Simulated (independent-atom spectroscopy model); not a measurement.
**RbCO₂: neutron scattering length density**

Material: RbCO₂, density 3.342 g/cm³ (from a cell in the Crystallography Open Database). Computed from tabulated neutron scattering lengths and cross sections; absorption goes as the wavelength, and magnetic scattering is left out.

Wavelength 10 Å.

```
Scattering length density                                : 3.94 × 10⁻⁶ Å⁻²
Critical q                                               : 0.0141 Å⁻¹
Absorption coefficient                                   : 0.0332 cm⁻¹
Incoherent coefficient                                   : 0.00779 cm⁻¹
N × coherent cross section (no crystal structure)        : 0.316 cm⁻¹
1/e length, absorption and incoherent                    : 244 mm
X-ray scattering length density at Cu Kα (rₑNΣf₁, Henke) : 25.7 × 10⁻⁶ Å⁻²
```
